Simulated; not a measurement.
# Mg3Si2H4O9 (Lizardite): field gradients as cell or settings change, part 2 of 4

More tests of how the quadrupolar parameters of Mg3Si2H4O9 (Lizardite) respond to changes of cell, atoms or settings. The cell is a structure deposited in the COD. Its positions were relaxed in an earlier run. Planned: a check of pseudopotentials with total_charge with accuracy; a check of method with width with ecutrho_ratio with dispersion; z stretched by +4 %, ions relaxed; a check of kind with precision.

DFT, r2SCAN, plane-wave PAW, default files, scalar-relativistic, as far as a step names no other. The steps go on from the part before.

## Step 3: Trying other settings (scf.occupations.method = gaussian, scf.occupations.width = 0.025, basis.ecutrho_ratio = 8, hamiltonian.dispersion = d4)

Input file input.yaml:

```yaml
crystal:
  lattice:
    - [5.325, 0.0, 0.0]
    - [-2.6625, 4.6115852752, 0.0]
    - [0.0, 0.0, 7.259]
  atoms:
    - { symbol: Mg, position: [0.3315542897, 0.0, 0.4607338186] }
    - { symbol: Mg, position: [0.0, 0.3315542897, 0.4607338186] }
    - { symbol: Mg, position: [0.6684457103, 0.6684457103, 0.4607338186] }
    - { symbol: Si, position: [0.3333333333, 0.6666666667, 0.0787665083] }
    - { symbol: Si, position: [0.6666666667, 0.3333333333, 0.0787665083] }
    - { symbol: H, position: [0.6518427639, 0.0, 0.725975982] }
    - { symbol: H, position: [0.0, 0.6518427639, 0.725975982] }
    - { symbol: H, position: [0.3481572361, 0.3481572361, 0.725975982] }
    - { symbol: H, position: [0.0, 0.0, 0.1751254209] }
    - { symbol: O, position: [0.3333333333, 0.6666666667, 0.298380433] }
    - { symbol: O, position: [0.6666666667, 0.3333333333, 0.298380433] }
    - { symbol: O, position: [0.5072576329, 0.0, 0.996316735] }
    - { symbol: O, position: [0.0, 0.5072576329, 0.996316735] }
    - { symbol: O, position: [0.4927423671, 0.4927423671, 0.996316735] }
    - { symbol: O, position: [0.6651369075, 0.0, 0.5940876887] }
    - { symbol: O, position: [0.0, 0.6651369075, 0.5940876887] }
    - { symbol: O, position: [0.3348630925, 0.3348630925, 0.5940876887] }
    - { symbol: O, position: [0.0, 0.0, 0.3070380234] }
kpoints:
  mp_grid: { grid: [5, 5, 3] }
scf:
  occupations: { method: gaussian, width: 0.025 }
hamiltonian:
  xc: r2scan
  pseudopotentials: { kind: paw }
  dispersion: d4
output:
  forces: true
  stress: true
  populations: true
  efg:
    quadrupole_moments_barn: { Mg: 0.1994, H: 0.00285783, O: -0.02558 }
    contact_densities: true
  write_density: true
  write_potential: true
  elf: true
  volumetric_format: npy
basis:
  ecutrho_ratio: 8
```

Run with:

```console
dft run input.yaml --threads 4 --pin off --max-ram 8192MiB --backend cpu --events-out ev --progress --plain --runs-dir out
```

The program printed:

```text
Warning: RAYON_NUM_THREADS=4 ignored (pool sized by the plan → 4); use --threads N
Engine: dft, x86_64-unknown-linux-gnu
Pseudopotentials: kind: paw
Pseudopotential: Mg, paw, valence charge 10, recommended cutoff 500 eV (meta_gga), Mg.paw
Pseudopotential: Si, paw, valence charge 4, recommended cutoff 500 eV (meta_gga), Si.paw
Pseudopotential: H, paw, valence charge 1, recommended cutoff 500 eV (meta_gga), H.paw
Pseudopotential: O, paw, valence charge 6, recommended cutoff 500 eV (meta_gga), O.paw
Functional definition: r2SCAN
  parameter k0 = 0.174
  parameter k1 = 0.065
  parameter a1 = 4.9479
  exchange = r2scan_x(k0 = k0, k1 = k1, a1 = a1)
  correlation = r2scan_c
Crystal: 18 atoms, lattice volume = 178.257 Å³
Basis set: ecut = 500 eV, 4539 PW (Γ), exchange–correlation on 240×240×300 points (64 copies of the dense FFT grid, shifted against one another)
Bands: 66, of which v1, the nominal top of the filled ones, is band 48 counted from 1 (47 counted from 0)
Symmetry: 6 space group operations
Space group: P31m (ITA 157), of the structure as read, at distance tolerance 5.6e-5 Å
k-points: 12 of 75 (time reversal used)
Non-local potential: Mg, projectors of the file, l = 0: 3, l = 1: 2, l = 2: 1
Non-local potential: Si, projectors of the file, l = 0: 2, l = 1: 2, l = 2: 2
Non-local potential: H, projectors of the file, l = 0: 2, l = 1: 1
Non-local potential: O, projectors of the file, l = 0: 2, l = 1: 2, l = 2: 1
PAW form: soft (Blöchl's): semilocal exchange-correlation on the pseudo side does not see the compensation charge
PAW frozen core: Mg, regenerated for the run's functional (the file was generated under x = pbe(κ = 0.804, μ = 0.2195149727645171), c = pbe(β = 0.06672455060314922))
PAW frozen core: Si, regenerated for the run's functional (the file was generated under x = pbe(κ = 0.804, μ = 0.2195149727645171), c = pbe(β = 0.06672455060314922))
PAW frozen core: O, regenerated for the run's functional (the file was generated under x = pbe(κ = 0.804, μ = 0.2195149727645171), c = pbe(β = 0.06672455060314922))
PAW one-centre angular grid: Mg, 302 points (default); XC on 224 Gauss nodes
PAW one-centre angular grid: Si, 302 points (default); XC on 160 Gauss nodes
PAW one-centre angular grid: H, 302 points (default); XC on 160 Gauss nodes
PAW one-centre angular grid: O, 302 points (default); XC on 160 Gauss nodes
Initial density: superposition of atomic densities (neutral atoms: chi_scale 0, normalization atom), corrected by the library's trained network
Initial wavefunctions: pseudopotential atomic-orbital guess
Functional: x = r2scan, c = r2scan; τ floored in thin density (d = 2e-4 eV/Å³)
SCF iter   1: F=—  HF=-12259.361912 eV  |F-HF|=—  |Δ(HF+E_count)|=         —  Δρ=7.82e-3  dr2=9.97e-2  dr2_τ=1.05e0  ethr=1.77e-3  ⟨swp⟩=6.0  Hψ=3562  notcnv=0  defer=84
preconditioner: auto → Resta (q_TF=auto, 2.461 Å⁻¹)  ε∞=2.7  [insulator: Δε(μ)=5.237 eV  Ē_g=18.170 eV  σ=0.025 eV  W_gap=1.00  n_scr=40 (ndim 8)  ℏωp=23.6 eV  f_vac=0.109  D(μ)=0.00/eV (n_scr^D=0)  ε∞_Penn≈2.7]
SCF iter   2: F=—  HF=-12259.577556 eV  |F-HF|=—  |Δ(HF+E_count)|=   2.16e-1  Δρ=4.62e-3  dr2=2.36e-2  dr2_τ=2.16e-3  ethr=1.04e-4  ⟨swp⟩=3.0  Hψ=1640  notcnv=0  defer=122
SCF iter   3: F=—  HF=-12259.571298 eV  |F-HF|=—  |Δ(HF+E_count)|=   6.26e-3  Δρ=1.07e-3  dr2=1.95e-3  dr2_τ=2.75e-4  ethr=2.46e-5  ⟨swp⟩=2.0  Hψ=1088  notcnv=0  defer=122
SCF iter   4: F=—  HF=-12259.571282 eV  |F-HF|=—  |Δ(HF+E_count)|=   1.59e-5  Δρ=3.85e-4  dr2=1.74e-4  dr2_τ=3.37e-5  ethr=2.04e-6  ⟨swp⟩=2.2  Hψ=1225  notcnv=0  defer=122
SCF iter   5: F=—  HF=-12259.571275 eV  |F-HF|=—  |Δ(HF+E_count)|=   6.91e-6  Δρ=1.15e-4  dr2=2.35e-5  dr2_τ=2.20e-6  ethr=1.81e-7  ⟨swp⟩=2.3  Hψ=1071  notcnv=0  defer=122
SCF iter   6: F=—  HF=-12259.571440 eV  |F-HF|=—  |Δ(HF+E_count)|=   1.65e-4  Δρ=4.21e-5  dr2=2.61e-6  dr2_τ=3.02e-7  ethr=2.45e-8  ⟨swp⟩=2.2  Hψ=1251  notcnv=0  defer=122
SCF iter   7: F=—  HF=-12259.571440 eV  |F-HF|=—  |Δ(HF+E_count)|=   5.22e-8  Δρ=1.33e-5  dr2=2.82e-7  dr2_τ=2.78e-8  ethr=2.72e-9  ⟨swp⟩=3.2  Hψ=1399  notcnv=0  defer=122
SCF iter   8: F=-12259.571440 eV  HF=-12259.571440 eV  |F-HF|=9.21e-9  |Δ(HF+E_count)|=   5.37e-8  Δρ=5.12e-6  dr2=3.09e-8  dr2_τ=3.55e-9  ethr=1.04e-10  ⟨swp⟩=19.9  Hψ=7180  notcnv=0
SCF 1 converged in 8 iterations: F = -12259.571440 eV  dr2 = 3.09e-8
SCF converged after 8 iterations
Free energy (F): -12259.571440 eV
Harris-Foulkes:  -12259.571440 eV  (|F-HF|=9.21e-9)
Internal energy: -12259.571440 eV  (E = F + TS)
E sigma→0 (E₀):  -12259.571440 eV
Fermi energy:    5.822906 eV
--- Per-component energies (eV) ---
  E_band       = -1347.192596
  E_kinetic    = 1989.357371
  E_local      = -10285.941388  (includes V_loc(G=0)·N_el)
  E_nonlocal   = 766.405088
  E_hartree    = 3909.466239
  E_xc         = -891.335877
  E_vxc        = -1238.953371  (∫ρ·V_xc dr)
  E_paw        = -3375.828896  (= ΣΔE_a)
  E_vpaw       = -476.973735  (= ΣTr[D̂ρ^β])
  E_aug_tail   = 0.000352  (compensation charges beyond the density's cutoff)
  E_vtau       = 79.976416  (kinetic-family band-sum trace: ∫τ·v_τ [+ j·A + Jᵃ·Aᵃ] dr)
  E_ewald      = -4370.268127
  E_disp       = -0.907243  (pairwise vdW)
  E_core_change = -0.518959  (= ΣΔE_core)
  E_smearing   = -0.000000  (= −TS)
  E_closure    = 0.000000  (closes the sum)
  Σ components = -12259.571440   (vs F -12259.571440, Δ=0.00e0)
--- Forces (eV/Å), atoms counted from 1 ---
  atom   1  Mg    -0.00065137     0.00000000     0.00176758
  atom   2  Mg     0.00032569    -0.00056410     0.00176758
  atom   3  Mg     0.00032569     0.00056410     0.00176758
  atom   4  Si    -0.00000000     0.00000000    -0.00343269
  atom   5  Si     0.00000000    -0.00000000    -0.00343269
  atom   6  H      0.00739269     0.00000000    -0.00667898
  atom   7  H     -0.00369634     0.00640225    -0.00667898
  atom   8  H     -0.00369634    -0.00640225    -0.00667898
  atom   9  H      0.00000000     0.00000000     0.00089072
  atom  10  O     -0.00000000     0.00000000     0.00778727
  atom  11  O     -0.00000000    -0.00000000     0.00778727
  atom  12  O     -0.00250018     0.00000000     0.00409796
  atom  13  O      0.00125009    -0.00216522     0.00409796
  atom  14  O      0.00125009     0.00216522     0.00409796
  atom  15  O     -0.00324174    -0.00000000    -0.00398000
  atom  16  O      0.00162087    -0.00280743    -0.00398000
  atom  17  O      0.00162087     0.00280743    -0.00398000
  atom  18  O     -0.00000000     0.00000000     0.00484905
  max |Σ_I F_I| component: 6.86e-5 eV/Å
--- Stress (GPa, compression-positive) ---
       -1.445741      -0.000000       0.000000
       -0.000000      -1.445741       0.000000
        0.000000       0.000000      -0.495866
  P = ⅓ Tr σ = -1.1291 GPa (-11.291 kbar)
--- PAW observables at the nuclei: V_zz in 10²¹ V/m², potentials from the cell's mean, atoms counted from 1 ---
  atom   1  Mg V_zz =    +0.701246   η = 0.6397   by run symmetry: allowed   C_q = +3.3810 MHz
            electrostatic potential = -1102.235766 V   contact ρ = 7781.792040 e/Å³
  atom   2  Mg V_zz =    +0.701246   η = 0.6397   by run symmetry: allowed   C_q = +3.3810 MHz
            electrostatic potential = -1102.235766 V   contact ρ = 7781.792037 e/Å³
  atom   3  Mg V_zz =    +0.701246   η = 0.6397   by run symmetry: allowed   C_q = +3.3810 MHz
            electrostatic potential = -1102.235766 V   contact ρ = 7781.792037 e/Å³
  atom   4  Si V_zz =    -2.026754   η = 0.0000   by run symmetry: allowed
            electrostatic potential = -1353.912914 V   contact ρ = 12780.432554 e/Å³
  atom   5  Si V_zz =    -2.026754   η = 0.0000   by run symmetry: allowed
            electrostatic potential = -1353.912914 V   contact ρ = 12780.432554 e/Å³
  atom   6  H  V_zz =    +4.468458   η = 0.0058   by run symmetry: allowed   C_q = +0.3088 MHz
            electrostatic potential = -38.142521 V   contact ρ = 3.024994 e/Å³
  atom   7  H  V_zz =    +4.468458   η = 0.0058   by run symmetry: allowed   C_q = +0.3088 MHz
            electrostatic potential = -38.142521 V   contact ρ = 3.024994 e/Å³
  atom   8  H  V_zz =    +4.468458   η = 0.0058   by run symmetry: allowed   C_q = +0.3088 MHz
            electrostatic potential = -38.142521 V   contact ρ = 3.024994 e/Å³
  atom   9  H  V_zz =    +4.725183   η = 0.0000   by run symmetry: allowed   C_q = +0.3265 MHz
            electrostatic potential = -37.761305 V   contact ρ = 3.100444 e/Å³
  atom  10  O  V_zz =    +4.801667   η = 0.0000   by run symmetry: allowed   C_q = -2.9699 MHz
            electrostatic potential = -620.009378 V   contact ρ = 2149.785532 e/Å³
  atom  11  O  V_zz =    +4.801667   η = 0.0000   by run symmetry: allowed   C_q = -2.9699 MHz
            electrostatic potential = -620.009378 V   contact ρ = 2149.785532 e/Å³
  atom  12  O  V_zz =    +9.206076   η = 0.2105   by run symmetry: allowed   C_q = -5.6942 MHz
            electrostatic potential = -618.704019 V   contact ρ = 2148.888477 e/Å³
  atom  13  O  V_zz =    +9.206076   η = 0.2105   by run symmetry: allowed   C_q = -5.6942 MHz
            electrostatic potential = -618.704019 V   contact ρ = 2148.888477 e/Å³
  atom  14  O  V_zz =    +9.206076   η = 0.2105   by run symmetry: allowed   C_q = -5.6942 MHz
            electrostatic potential = -618.704019 V   contact ρ = 2148.888477 e/Å³
  atom  15  O  V_zz =   +13.025247   η = 0.0037   by run symmetry: allowed   C_q = -8.0564 MHz
            electrostatic potential = -620.404640 V   contact ρ = 2148.851632 e/Å³
  atom  16  O  V_zz =   +13.025247   η = 0.0037   by run symmetry: allowed   C_q = -8.0564 MHz
            electrostatic potential = -620.404640 V   contact ρ = 2148.851632 e/Å³
  atom  17  O  V_zz =   +13.025247   η = 0.0037   by run symmetry: allowed   C_q = -8.0564 MHz
            electrostatic potential = -620.404640 V   contact ρ = 2148.851632 e/Å³
  atom  18  O  V_zz =   +14.248830   η = 0.0000   by run symmetry: allowed   C_q = -8.8132 MHz
            electrostatic potential = -620.002837 V   contact ρ = 2149.477205 e/Å³
--- Band table (eV; the first three rows and the last of 12) ---
  k-point 0: bands = ["-70.9182", "-70.9141", "-70.9141", "-36.0505", "-36.0494", "-36.0494", "-36.0455", "-36.0340", "-36.0310", "-36.0310", "-36.0083", "-36.0083", "-17.7342", "-16.1016", "-16.1016", "-15.4962", "-14.9739", "-14.9257", "-14.8549", "-14.6729", "-14.6729", "-6.5145", "-2.9206", "-2.8597", "-2.8597", "-2.1189", "-1.8189", "-1.8189", "-1.5338", "-0.8269", "-0.3228", "-0.3228", "0.2394", "0.2394", "0.9772", "0.9772", "0.9897", "1.4291", "1.4291", "1.7573", "1.7665", "2.0134", "2.0134", "2.1973", "2.5798", "2.5798", "3.2812", "3.2812", "8.3629", "11.2341", "11.9055", "12.4659", "12.5537", "13.1226", "13.1226", "13.6595", "13.6595", "14.9686", "14.9686", "14.9975", "15.8771", "16.0804", "16.0804", "16.5754", "17.2046", "17.4989"]
  k-point 1: bands = ["-70.9182", "-70.9141", "-70.9141", "-36.0505", "-36.0493", "-36.0493", "-36.0455", "-36.0340", "-36.0310", "-36.0310", "-36.0083", "-36.0083", "-17.7287", "-16.1013", "-16.1013", "-15.5510", "-14.9629", "-14.9256", "-14.8108", "-14.6735", "-14.6735", "-6.5172", "-3.2688", "-2.8718", "-2.8718", "-1.8888", "-1.6914", "-1.6914", "-1.0693", "-0.7939", "-0.5647", "-0.5647", "0.2869", "0.2869", "0.5291", "0.9230", "0.9230", "1.6152", "1.6152", "1.7079", "1.7990", "1.9742", "1.9742", "2.1967", "2.5757", "2.5757", "3.2828", "3.2828", "8.8071", "10.9014", "11.3321", "12.5924", "12.9151", "13.0356", "13.0356", "13.7134", "13.7134", "15.0055", "15.0055", "15.3223", "15.8972", "16.1499", "16.1499", "16.3389", "17.1771", "17.4165"]
  k-point 2: bands = ["-70.9178", "-70.9144", "-70.9143", "-36.0571", "-36.0540", "-36.0439", "-36.0370", "-36.0337", "-36.0305", "-36.0279", "-36.0137", "-36.0096", "-17.6278", "-16.2958", "-16.1050", "-15.4322", "-14.9643", "-14.9081", "-14.8703", "-14.6985", "-14.6883", "-6.2030", "-3.1312", "-2.8300", "-2.7229", "-2.0713", "-1.9157", "-1.8765", "-1.4843", "-1.0662", "-0.3658", "-0.2452", "0.0968", "0.3012", "0.9065", "1.0281", "1.1053", "1.4329", "1.4999", "1.6474", "1.7794", "1.9674", "2.2075", "2.2556", "2.4428", "2.5413", "2.9270", "3.2225", "8.8978", "11.4933", "12.1481", "12.5221", "12.8096", "13.0811", "13.2436", "13.5129", "13.8701", "14.6865", "14.7815", "15.2945", "15.5639", "16.0749", "16.4430", "16.9280", "17.1525", "17.3998"]
  k-point 11: bands = ["-70.9158", "-70.9157", "-70.9149", "-36.0585", "-36.0477", "-36.0468", "-36.0374", "-36.0358", "-36.0298", "-36.0226", "-36.0149", "-36.0141", "-17.1915", "-16.8784", "-16.1165", "-15.2256", "-15.1072", "-14.9896", "-14.7617", "-14.7246", "-14.7087", "-5.0658", "-4.2263", "-2.6258", "-2.4424", "-2.3010", "-2.1526", "-1.4447", "-1.2780", "-1.2242", "-0.8599", "-0.1364", "0.0811", "0.3002", "0.5139", "1.0575", "1.1296", "1.3965", "1.4281", "1.7153", "1.8105", "1.8413", "1.9906", "2.1902", "2.3677", "2.8762", "2.9443", "2.9769", "10.8307", "11.2636", "11.9207", "12.2487", "12.8143", "13.0272", "14.0411", "14.1209", "14.4405", "14.7243", "14.9617", "15.0875", "15.7752", "16.0816", "16.1116", "16.7152", "16.7364", "16.9361"]
--- Löwdin populations: 18 sites ---
  site symbol       q [e]
     0     Mg      8.3839
     1     Mg      8.3839
     2     Mg      8.3839
     3     Si      2.2337
     4     Si      2.2337
     5      H      0.6138
     6      H      0.6138
     7      H      0.6138
     8      H      0.6244
     9      O      7.0756
    10      O      7.0756
    11      O      6.8256
    12      O      6.8256
    13      O      6.8256
    14      O      7.0978
    15      O      7.0978
    16      O      7.0978
    17      O      7.0666
  spilling = 0.009657 (of n_electrons = 96.000000)
```

Wall time 7.3 s (4 threads of an x86-64 CPU, shared host); peak memory 1.7 GiB.

State: gap on the mesh 5.08 eV, largest force 0.010 eV/Å, pressure -1.1 GPa.

What changed since step 1 (V_zz in 10²¹ V/m²):

```csv
site,atoms,"V_zz, r2SCAN relaxed","V_zz, new settings","η, r2SCAN relaxed","η, new settings"
Mg,"1, 2, 3",0.70,0.70,0.64,0.64
Si,"4, 5",-2.03,-2.03,0.00,0.00
H6,"6, 7, 8",4.46,4.47,0.01,0.01
H9,9,4.72,4.73,0.00,0.00
O10,"10, 11",4.80,4.80,0.00,0.00
O12,"12, 13, 14",9.20,9.21,0.21,0.21
O15,"15, 16, 17",13.03,13.03,0.00,0.00
O18,18,14.25,14.25,0.00,0.00
```

The sizes of the gradients above 0.15 moved by 0.0 % in the median, 0.4 % at the site that moves most (small gradients counted from 0.15; Mg, 0.704 to 0.701). An added dispersion term adds to energy, forces and stress but leaves the density alone.

Density in a lattice plane of the grid's cell (edges 5.33 and 7.26 Å, at 0.332 of the third edge), which holds Mg and Si and H and O.

Ten even steps from ' ' (0.01 e/Å³) to '@' (28.35 e/Å³):
```
                                    
                                    
                                    
                                    
                                    
                                    
          ......                    
          ..::..                    
          ......                    
**--                              --
@@++                              ++
::..                              ..
                      ......        
                      ::::..        
                      ......        
                                    
                                    
                                    
                                    
                                    
```
Columns run along the first of these edges and rows up along the second, over one cell in 18 and 20 even steps from the bottom left corner. Atoms in the plane (fractional): Mg at (0.00, 0.46), Si at (0.67, 0.08), H at (0.35, 0.73), O at (0.67, 0.30), O at (0.33, 0.59).

ELF in the same plane.

Values, 12 rows by 8 columns:
```
0.61 0.05 0.28 0.70 0.50 0.08 0.15 0.59
0.10 0.01 0.04 0.06 0.04 0.01 0.02 0.10
0.01 0.07 0.79 0.95 0.20 0.01 0.01 0.01
0.02 0.35 0.76 0.82 0.50 0.02 0.02 0.03
0.05 0.37 0.80 0.52 0.75 0.04 0.04 0.03
0.32 0.15 0.73 0.76 0.39 0.04 0.03 0.17
0.35 0.16 0.06 0.09 0.17 0.68 0.60 0.14
0.04 0.03 0.03 0.03 0.70 0.67 0.82 0.33
0.02 0.04 0.03 0.03 0.62 0.69 0.79 0.40
0.04 0.02 0.03 0.07 0.22 0.68 0.59 0.12
0.49 0.07 0.25 0.63 0.57 0.19 0.11 0.60
0.72 0.10 0.45 0.80 0.74 0.10 0.31 0.75
```
Columns run along the first of these edges and rows up along the second, over one cell in 8 and 12 even steps from the bottom left corner. Atoms in the plane (fractional): Mg at (0.00, 0.46), Si at (0.67, 0.08), H at (0.35, 0.73), O at (0.67, 0.30), O at (0.33, 0.59).

Both are smooth fields of the valence electrons: close to the nuclei they are not physical.

The highest ELF values outside the cores: 0.98 at H; 0.88 beside O, off the lines to its neighbours, 0.6 Å from O; 0.87 in the shell around O, 0.6 Å from O.

(Continued in part 3 of 4.)
